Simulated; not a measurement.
**Field gradients of SnO₂ from run to run**

Cell of run 1: a Materials Project structure (computed, not necessarily an observed phase), atoms as given.

```cif
data_SnO2
_symmetry_space_group_name_H-M 'Pnnm'
_symmetry_Int_Tables_number 58
_cell_length_a 4.7880
_cell_length_b 4.8666
_cell_length_c 3.2409
_cell_angle_alpha 90.000
_cell_angle_beta 90.000
_cell_angle_gamma 90.000
loop_
_atom_site_label
_atom_site_type_symbol
_atom_site_symmetry_multiplicity
_atom_site_Wyckoff_symbol
_atom_site_fract_x
_atom_site_fract_y
_atom_site_fract_z
Sn Sn 2 a 0.5000 0.5000 0.5000
O O 4 g 0.2919 0.3210 0.0000
```

One atom of each set is listed.

Relaxed positions (PBE, cell held):

Sn (0.5000, 0.5000, 0.5000)
O (0.3042, 0.3089, 0.0000)

All runs are DFT with the program (plane waves and PAW, scalar-relativistic unless spin–orbit coupling is named, Γ-centred meshes, Fermi–Dirac smearing where given) in this cell.

Run 1: PBE, atoms as given; 420 eV, 7×7×10 k-points, smearing 0.01 eV.
Run 2: r2SCAN, atoms as given; 500 eV, 7×7×10 k-points, smearing 0.01 eV.
Run 3: PBE, atoms relaxed; 420 eV, 7×7×10 k-points, smearing 0.01 eV.
Run 4: r2SCAN, at the relaxed atoms; 500 eV, 7×7×10 k-points, smearing 0.01 eV.
Run 5: r2SCAN, atoms relaxed; 500 eV, 7×7×10 k-points, smearing 0.01 eV.

```
run   Sn V_zz (η)     O V_zz (η)
  1  -5.13 (0.85)  -11.23 (0.13)
  2             ?              ?
  3  -5.11 (0.89)  -11.26 (0.13)
  4  -5.03 (0.90)  -11.00 (0.11)
  5  -5.25 (0.80)  -10.98 (0.10)
```

V_zz in 10²¹ V/m².

Q: Estimate the row of run 2.

A: Sn: -5.05 (0.86); O: -10.99 (0.11). It lies nearest to run 1, from whose tensors on these sites it differs by 0.24 at most (largest principal value of the difference, on O). Taken one at a time, the positions of the atoms (as given or relaxed) move the tensors on these sites by up to 0.65 (largest principal value of the change, on Sn), the functional (r2SCAN with its higher cutoff) by 0.26 (O).

Without spin–orbit coupling (the program notes it for Sn) the gradients can shift by some per cent, and by up to a factor of two, as the program warns. Without spin–orbit coupling (the program notes it for Sn) the gradients can shift by some per cent, and by up to a factor of two, as the program warns. With these PAW files V_zz is typically within 2 to 3 % of all-electron values, but misses above 10 % occur on Sn. The cell isn't the equilibrium one in runs 2, 4, 5 (calculated pressure -8, -8, -8 GPa), and the entry's cell may itself be off.

Time and hardware: 5 timed runs behind this (inputs of 6 atoms) took 33 s to 3.5 min of wall time each (median 71 s), on one thread of Arm Neoverse N1. Launch command: `dft run input.yaml --threads 1 --pin off --max-ram 3072MiB --backend cpu --events-out ev --progress --plain --runs-dir out`. The hosts were shared, and the program was a development build.
